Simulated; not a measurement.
The system is GdNi.

```
CELL_PARAMETERS angstrom
1.88900 -5.18250 0.00000
1.88900 5.18250 0.00000
0.00000 0.00000 4.22100
ATOMIC_POSITIONS crystal
Gd 0.14000 0.86000 0.75000
Gd 0.86000 0.14000 0.25000
Ni 0.42800 0.57200 0.75000
Ni 0.57200 0.42800 0.25000
```

Base run:

```yaml
Program: an electronic-structure code
Functional: PBEsol
Potentials_or_basis: all-electron LAPW, scalar-relativistic
Cutoff: 262 eV
Density_cutoff: 1049 eV
Basis_error_allowed: 0.002 eV/atom
k_mesh: 8 × 8 × 6
Occupations: fermi-dirac, width 0.05 eV
Spin: collinear spin, ferromagnetic start
Starting_moments: "[7.0, 7.0, 1.0, 1.0] μB"
```

Its results: pressure -4.5 GPa; net moment 14.42 μB per cell; site moments Gd +7.03; Ni -0.02 μB; largest force 0.237 eV/Å.

Task: The run is repeated on the same cell with these changes: functional from PBEsol to r2SCAN. What comes out?

Result: Pressure -1.5 GPa; net moment 14.84 μB per cell; site moments Gd +7.22; Ni -0.16 μB; largest force 0.158 eV/Å.

Caveats: an open f shell can end in a state above the lowest.

Not every run made on this cell is shown here.

Wall time of the runs with 4 atoms in the input: PBEsol band structure, 89 s; r2SCAN band structure, 2 min. They ran on 4 threads of Arm Neoverse V2. This isn't a like-for-like benchmark. The hosts were shared with other jobs. The program was a development build.
